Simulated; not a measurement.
All numbers below come from DFT PBE+D3(BJ), scalar-relativistic, plane waves, PAW. Settings: cutoff 420 eV, Γ-centred meshes spaced at most about 0.3 Å⁻¹ (2π included), Gaussian smearing. No spin polarisation.

These are static total energies at zero pressure.

Two relaxed structures of SnCl₂:

A.

```
CELL_PARAMETERS angstrom
4.24851 0.00000 0.00000
-2.12425 3.67931 0.00000
0.00000 0.00000 5.78597
ATOMIC_POSITIONS crystal
Sn 0.00000 0.00000 0.50000
Cl 0.33333 0.66667 0.75814
Cl 0.66667 0.33333 0.24186
```

B.

```
CELL_PARAMETERS angstrom
7.74519 0.00000 0.00000
0.00000 4.37372 0.00000
0.00000 0.00000 9.24438
ATOMIC_POSITIONS crystal
Sn 0.76842 0.75000 0.57525
Sn 0.23158 0.25000 0.42475
Sn 0.73158 0.25000 0.07525
Sn 0.26842 0.75000 0.92475
Cl 0.51865 0.25000 0.84598
Cl 0.14290 0.25000 0.07964
Cl 0.01865 0.25000 0.65402
Cl 0.48135 0.75000 0.15402
Cl 0.85710 0.75000 0.92036
Cl 0.35710 0.75000 0.57964
Cl 0.64290 0.25000 0.42036
Cl 0.98135 0.75000 0.34598
```

Task: Which would you expect to be lower, and how large is the difference?

Result: B is lower, by 65 meV/atom. A has the cadmium iodide type, space group P-3m1 (No. 164), 30.1 Å³/atom and a gap of 2.08 eV on its mesh; B has space group Pnma (No. 62), 26.1 Å³/atom and a gap of 3.08 eV. Counting Cl atoms around Sn (those within 1.25 times the shortest such distance or 1.15 times the sum of covalent radii; the shortest distance is added where it is long for a bond), A has Sn 6 from 2.9 Å and B has Sn 7. Origin: A, invented; B, reached from a Materials Project cell. Checks on A: imaginary modes on a 2×2×1 q mesh (to 68i cm⁻¹).

Kohn–Sham gaps at this level usually fall short of measured ones. Cells relaxed within their symmetry can be saddle points.
